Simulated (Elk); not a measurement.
An Elk run on TmAs with settings drawn from a wide range, so not all are converged; totals and levels move with the basis, and no second program has checked them. All numbers below come from Elk 11.2.3 with local patches, DFT, PBE, all-electron APW+lo, Dirac cores, scalar-relativistic bands with second-variational spin-orbit coupling. Elk's input is in atomic units.

Command: `OMP_NUM_THREADS=1 elk` The run took about 1400 s on 1 thread of a shared machine.

```
tasks
  0
  110
  115
  15
  21

xctype
  20

rgkmax
  6.5

gmaxvr
  18

lmaxapw
  9

lmaxo
  6

lmaxi
  3

nrmtscf
  2

nempty
  12

epspot
  1e-05

epsengy
  1e-05

maxscl
  60

swidth
  0.001

stype
  0

lradstp
  2

mixtype
  1

hmaxvr
  6

reducebf
  0.5

spinpol
  .true.

cmagz
  .true.

tforce
  .false.

lorbcnd
  .true.

spinorb
  .true.

sppath
  './'

avec
  0.00000000000 5.46712257823 5.46712257823
  5.46712257823 0.00000000000 5.46712257823
  5.46712257823 5.46712257823 0.00000000000

atoms
  2
  'Tm.in'
  1
  0.000000000000 0.000000000000 0.000000000000   0.000 0.000 -1.000
  'As.in'
  1
  0.500000000000 0.500000000000 0.500000000000   0.000 0.000 0.000

ngridk
  7 7 7

plot1d
  8 30
  0.0000000000 0.0000000000 0.0000000000
  0.5000000000 0.0000000000 0.5000000000
  0.6250000000 0.2500000000 0.6250000000
  0.3750000000 0.3750000000 0.7500000000
  0.0000000000 0.0000000000 0.0000000000
  0.5000000000 0.5000000000 0.5000000000
  0.5000000000 0.2500000000 0.7500000000
  0.5000000000 0.0000000000 0.5000000000
```

Muffin-tin radii in the species files: Tm 2.14, As 1.83 bohr.

The cell comes from COD entry 9008750, which wasn't checked; take it as a given geometry. The listed cell was then made from it by scaling, straining or moving an atom.

Question: What does the run give?

Answer: It did not converge (60 SCF iterations).
```
Warning(linengy): could not find 1 linearisation energies in s.c. loop 1
Warning(linengy): could not find 1 linearisation energies in s.c. loop 2
Warning(linengy): could not find 1 linearisation energies in s.c. loop 3
Warning(linengy): could not find 1 linearisation energies in s.c. loop 4
Warning(linengy): could not find 1 linearisation energies in s.c. loop 5
```
